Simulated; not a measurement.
The system is BiBrO.

```
Bi Br O
1.0
     3.91600    0.00000    0.00000
     0.00000    3.91600    0.00000
     0.00000    0.00000    8.07700
Bi Br O
2 2 2
Direct
  0.50000 0.00000 0.84600
  0.00000 0.50000 0.15400
  0.50000 0.00000 0.34700
  0.00000 0.50000 0.65300
  0.50000 0.50000 0.00000
  0.00000 0.00000 0.00000
```

```yaml
Program: an electronic-structure code
Task: relaxation of cell and atoms
Functional: revPBE
Dispersion: D4
Potentials_or_basis: built-in PAW
Cutoff: "420 eV (not typed: the program's choice for these potentials)"
k_mesh: 7 × 7 × 4
Occupations: fermi-dirac, width 0.05 eV
Spin: no spin polarisation
```

At the start: volume 20.64 Å³/atom.

Problem. Where does the relaxation end?

Solution. It ends after 8 steps and the volume is 20.67 Å³/atom (+0.1 %); space group P4/nmm (No. 129, to 0.05 Å).

The path:
| step | energy change (eV) | largest force (eV/Å) | volume (Å³) |
| --- | --- | --- | --- |
| 1 | 0.0000 | 0.4451 | 123.86 |
| 2 | -0.0022 | 0.4334 | 124.88 |
| 3 | -0.0134 | 0.0088 | 124.72 |
| 4 | -0.0141 | 0.0053 | 124.41 |
| 5 | -0.0146 | 0.0049 | 124.11 |
| 6 | -0.0150 | 0.0049 | 124.11 |
| 7 | -0.0152 | 0.0023 | 123.99 |
| 8 | -0.0150 | 0.0023 | 123.99 |

Final structure:
```
Bi Br O
1.0
     3.93957    0.00000    0.00000
     0.00000    3.93957    0.00000
     0.00000    0.00000    7.98909
Bi Br O
2 2 2
Cartesian
  1.9698 0.0000 6.7285
  0.0000 1.9698 1.2606
  1.9698 0.0000 2.7871
  0.0000 1.9698 5.2020
  1.9698 1.9698 0.0000
  0.0000 0.0000 0.0000
```

Caveat: the plane-wave basis is chosen anew once the cell has moved, so the energies of steps on either side of that aren't comparable; the PAW data sets come from PBE, with cores solved anew for the run's functional, which leaves a small shift of forces and pressure.

Run time: the revPBE+D4 cell relaxation behind this (6 atoms in its input) took 22 s on 2 threads of Intel Xeon 6975P-C (Granite Rapids), with a peak memory of 0.5 GiB. The command was `dft run input.yaml --threads 2 --pin off --max-ram 5632MiB --backend cpu --events-out ev --progress --plain --runs-dir out`. The host was shared, and the program was a development build.
